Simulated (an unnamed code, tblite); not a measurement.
## A script for ZnPS3 (GFN2-xTB)

These are simulated results from tblite 0.8.0, not measurements. The cell began as a database structure and was relaxed with r2SCAN+rVV10 in plane waves (unnamed code). It may be hypothetical. All runs are without spin polarisation.

It is monoclinic, C2/m (No. 12); a = 5.945 Å, b = 10.297 Å, c = 6.756 Å, β = 106.9° in the conventional setting, 19.78 Å³ an atom. Around Zn lie 6 S at 2.55 Å; around P lie 3 S at 2.03 Å and 1 P at 2.19 Å; around S lie 1 P at 2.03 Å and 2 Zn at 2.55 Å.

tblite solves periodic systems at the zone centre alone, so the script builds a cluster of 2×1×2 conventional cells (80 atoms), which folds in a coarse mesh of k points.

The script, run.py:

```python
import json
from ase import Atoms
from ase.build import make_supercell
from ase.units import Bohr, GPa, Hartree
from tblite.interface import Calculator

atoms = Atoms(['Zn', 'Zn', 'P', 'P', 'S', 'S', 'S', 'S', 'S', 'S'],
              cell=[[2.97265882, -5.14845761, -0.0009471], [2.97265882, 5.14845761, -0.0009471], [-1.96590287, 0.0, 6.46375246]],
              scaled_positions=[[0.667416406, 0.332583594, 0.0], [0.332583594, 0.667416406, 0.0], [0.943390871, 0.943390871, 0.83023857], [0.056609129, 0.056609129, 0.16976143], [0.587051934, 0.918106122, 0.752552619], [0.081893878, 0.412948066, 0.247447381], [0.750442437, 0.750442437, 0.246261327], [0.249557563, 0.249557563, 0.753738673], [0.412948066, 0.081893878, 0.247447381], [0.918106122, 0.587051934, 0.752552619]],
              pbc=True)
cluster = make_supercell(atoms, [[2, 2, 0], [-1, 1, 0], [0, 0, 2]])
calc = Calculator('GFN2-xTB', cluster.numbers, cluster.positions / Bohr, lattice=cluster.cell[:] / Bohr, periodic=cluster.pbc)
calc.set('temperature', 0.02 / Hartree)
calc.set('max-iter', 150)
res = calc.singlepoint()
levels = res.get('orbital-energies') * Hartree
nv = round(res.get('orbital-occupations').sum() / 2)
cells = len(cluster) // len(atoms)
out = {'energy_per_cell': res.get('energy') * Hartree / cells, 'homo': levels[nv - 1], 'lumo': levels[nv],
       'stress': (-res.get('virial') * Hartree / cluster.get_volume() / GPa).tolist(), 'charges': res.get('charges')[:len(atoms)].tolist(), 'electrons': 2 * nv / cells}
json.dump(out, open('results.json', 'w'))
for key, value in out.items():
    print(key, value)
```

Command: `python run.py`.

What it printed:

```
------------------------------------------------------------
  cycle        total energy    energy error   density error
------------------------------------------------------------
      1     -196.3484631133  -1.9715594E+02   4.5426758E-01
      2     -202.1020727405  -5.7536096E+00   5.6111220E-01
      3     -207.2638207579  -5.1617480E+00   3.2021312E-01
      4     -207.8607266203  -5.9690586E-01   9.8695495E-02
      5     -207.8279026289   3.2823991E-02   6.2161330E-02
      6     -207.9082784136  -8.0375785E-02   1.5707437E-02
      7     -207.9093484193  -1.0700057E-03   9.0058163E-03
      8     -207.9099915968  -6.4317750E-04   2.8356335E-03
      9     -207.9101570921  -1.6549533E-04   3.6747216E-04
     10     -207.9101610327  -3.9405539E-06   2.3402723E-04
     11     -207.9101598773   1.1553765E-06   1.7687316E-04
     12     -207.9101615351  -1.6577754E-06   3.4586304E-05
     13     -207.9101615593  -2.4207765E-08   2.1149939E-05
     14     -207.9101615696  -1.0274732E-08   2.0724418E-05
     15     -207.9101615683   1.2474857E-09   1.0876321E-05
------------------------------------------------------------

energy_per_cell -707.1904581029775
homo -9.904656261177033
lumo -7.453142684204574
stress [[4.258102886445624, -1.0834756817600667e-08, 0.2079540063476633], [-1.0834756799160295e-08, 5.163798670268818, -3.086350697775461e-08], [0.20795400634766373, -3.086350691362284e-08, 3.3988328175577225]]
charges [0.22492808138459208, 0.2249150930753453, 0.3533568720335511, 0.353316948076972, -0.1842601049547713, -0.18425116089444865, -0.20974046540318617, -0.2097404441875134, -0.1842505520904221, -0.184259503785637]
electrons 50.0
```

The cycle table is in hartree for the whole cluster, and the lines after it are in eV (the energy for one cell). The printed stress is in GPa and positive in compression, and the pressure is its mean diagonal.

GFN2-xTB gives a gap of 2.45 eV. On the same cell, plane-wave PBE (unnamed code, 6×6×4 k points and the special points) gives a gap of 2.01 eV and r2SCAN a gap of 2.53 eV; on shared hosts these took about 32 and 71 core-seconds on the 10-atom cell. Semilocal gaps usually lie below measured ones. xTB was fitted to molecules, so gaps, charges and pressures of solids can be far off, and the gap also depends on the size of the cluster.

The same script was run on cells scaled at fixed shape and fractional coordinates:

```csv
volume (Å³/atom),energy (meV/atom),"pressure (GPa, positive in compression)",gap (eV)
17.41,155.8,17.83,3.60
18.60,53.3,10.16,2.95
19.78,0.0,4.27,2.45
20.97,-14.6,-0.18,2.06
22.16,0.1,-3.63,1.76
```

A Birch-Murnaghan fit puts the minimum at 20.92 Å³/atom, 5.7 % above the given cell, with a bulk modulus of 70.8 GPa at fixed shape.

xTB was fitted mostly to molecules, and a small cluster samples few k points, so gaps, pressures and kinks along a curve can be far from a solid's.
